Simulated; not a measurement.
Cu: the effect of functional

Cu:

```
Cu
1.0
     1.23450   -4.02870    0.00000
     1.23450    4.02870    0.00000
     0.00000    0.00000    2.50807
Cu
2
Direct
  0.86613 0.13387 0.75000
  0.13387 0.86613 0.25000
```

This isn't the form of Cu at room conditions, which is fcc.

The cell isn't the ideal one: volume scaled by 1.04.

Alike in all runs:

* Program: an electronic-structure code
* Task: single point
* Potentials or basis: all-electron LAPW, scalar-relativistic
* Cutoff: 320 eV (chosen from the basis error)
* Basis error allowed: 0.001 eV/atom
* k mesh: 11 × 11 × 11
* Occupations: fermi-dirac, width 0.05 eV
* Spin: no spin polarisation

Q: One run gave: pressure -12.3 GPa; largest force 0.09 eV/Å. Which functional did it use?
A. PBEsol
B. r2SCAN
C. LDA

A: C.

```csv
functional,pressure (GPa),largest force (eV/Å)
LDA,-12.3,0.09
PBEsol,-6.7,0.05
r2SCAN,-5.1,0.04
```

Run times: 3 timed runs behind this (inputs of 2 atoms) took 90 s to 1.7 min of wall time each, on one thread of Intel Xeon at 2.5 GHz (Skylake/Cascade Lake). The hosts were shared, so the times are rough. The program was a development build.
